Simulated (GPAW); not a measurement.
**MnV in GPAW: convergence with density grid spacing (A)**

MnV:

```
CELL_PARAMETERS angstrom
2.90000 0.00000 0.00000
0.00000 2.90000 0.00000
0.00000 0.00000 2.90000
ATOMIC_POSITIONS crystal
Mn 0.00000 0.00000 0.00000
V 0.50000 0.50000 0.50000
```

| Item | Value |
| --- | --- |
| Program | GPAW 26.7.0 |
| Task | convergence study |
| Functional | PBE |
| Potentials or basis | GPAW PAW data sets (gpaw-data 1.2.1) |
| Cutoff | 600 eV |
| Basis | pw |
| Grid spacing | 0.24 Å |
| k mesh | 7 × 7 × 7 |
| Occupations | fermi-dirac, width 0.05 eV |
| Spin | collinear spin, ferromagnetic start |
| Starting moments | [4.0, 2.0] μB |

These are the settings of the first run; the series varies density grid spacing (A), with any setting tied to it.

Hardware: 1 thread of Arm Neoverse V2, with other jobs on the host.

| density grid spacing (A) | energy less the tightest run, at zero smearing (meV/atom) | SCF cycles | CPU time (s) | peak memory (GiB) |
| --- | --- | --- | --- | --- |
| 0.24 | 0.25 | 18 | 20 | 0.15 |
| 0.2 | 0.20 | 18 | 21 | 0.15 |
| 0.17 | 0.09 | 18 | 32 | 0.16 |
| 0.15 | 0.06 | 18 | 28 | 0.17 |
| 0.13 | 0.02 | 18 | 49 | 0.19 |
| 0.11 | 0.01 | 18 | 67 | 0.22 |
| 0.09 | 0.00 | 18 | 150 | 0.32 |

Against the tightest run, the energy stays within 1 meV/atom from 0.24 on. The tightest run that finished is the yardstick and may itself not be fully converged.

Caveat, for the tightest run too: the starting moments collapsed, and a magnetic state may lie lower.
